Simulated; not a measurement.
## Which way does GeS + ZnSe ⇌ GeSe + ZnS run?

Plane-wave DFT with scalar-relativistic PAW potentials, cutoff 420 eV, Γ-centred meshes chosen by cell and gap, Gaussian smearing with energies taken to zero width. Every cell was relaxed (cell and atoms) in a run of its own, within the symmetry of its start. Functional: PBE.

Total energies hold large constants for each element; a whole number of eV per atom of each element is taken off below, which cancels in a balanced reaction.

| compound | lowest structure computed | structures tried | V (Å³/atom) | gap on mesh (eV) | E (eV per formula unit, common shift removed) |
| --- | --- | --- | --- | --- | --- |
| GeS | Pnma | 7 | 22.03 | 1.24 | -0.5819 |
| ZnSe | F-43m | 2 | 23.54 | 1.15 | -1.5364 |
| GeSe | R3m | 5 | 23.74 | 0.50 | -0.5247 |
| ZnS | F-43m | 11 | 20.15 | 2.02 | -1.7344 |

Question: Work out the reaction energy at 0 K.

Answer: ΔE = E(GeSe) + E(ZnS) − E(GeS) − E(ZnSe) = -0.141 eV, or -14 kJ per mole of reaction (-35 meV/atom). The right side is lower: Ge takes Se and Zn takes S. All four are computed as solids; where they are solids at ordinary conditions entropy changes little. A lower structure that wasn't tried would shift the value, and mixed crystals may lie lower than either side. This functional puts GeSe lowest in R3m, which isn't its usual phase at room temperature.

Each cell of GeS holds layers, and where no dispersion correction was added their binding is poorly described.

Timing: 4 timed runs behind this (PBE cell relaxation; inputs of 2 to 8 atoms) needed 13 to 67 s of wall time each, on 2 to 4 threads of various AMD EPYC and Arm Neoverse processors. Launch command of the longest: `dft run input.yaml --threads 4 --pin off --max-ram 8192MiB --backend cpu --events-out ev --progress --plain --runs-dir out`. The hosts were shared, and the program was a development build.
